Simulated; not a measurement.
Theory: DFT PBE, scalar-relativistic, plane waves, PAW. Settings: cutoff 420 eV, Γ-centred meshes spaced at most about 0.3 Å⁻¹, and about 0.25 Å⁻¹ or finer for metals (2π included), Gaussian smearing. No spin polarisation.

These are static total energies at zero pressure.

Two forms of Al2Cu were relaxed alike.

A. Space group Cmcm (No. 63), orthorhombic, a = 8.282 Å, b = 4.676 Å, c = 4.575 Å. Al has 5 Cu at 2.64–2.81 Å and 7 Al at 2.67–2.88 Å; Cu has 10 Al at 2.64–2.81 Å and 2 Cu at 2.81 Å.

B. Space group Cmcm (No. 63), orthorhombic, a = 2.850 Å, b = 13.479 Å, c = 4.623 Å. Al on its first site has 2 Cu at 2.59 Å, 8 Al at 2.74–2.85 Å and 2 Cu at 2.78 Å; Al on its second site has 2 Cu at 2.65 Å, 6 Al at 2.73–2.85 Å and 4 Cu at 2.83 Å; Cu is surrounded by 10 Al at 2.59–2.83 Å and 2 Cu at 2.85 Å.

Question: Which arrangement of the elements on these sites is preferred, and by what margin?

Answer: They are level within the accuracy (3 meV/atom apart, with B the lower in these runs). The two share one framework of sites and differ in which element sits where. A has Al and Cu ordered on hcp sites, space group Cmcm (No. 63), 14.8 Å³/atom and no gap on its mesh; B has Al and Cu ordered on hcp sites, space group Cmcm (No. 63), 14.8 Å³/atom and no gap. Counting all near atoms (those within 1.25 times the shortest distance at each site), A and B both have Al 12, Cu 12. Both come from invented guesses. The lowest form computed isn't among them: it has the fluorite type, space group Fm-3m (No. 225), 16.1 Å³/atom, is reached from a Materials Project cell (its symmetry changed) and lies 152 meV/atom below the best shown.

For metals, differences of a few meV/atom aren't resolved.
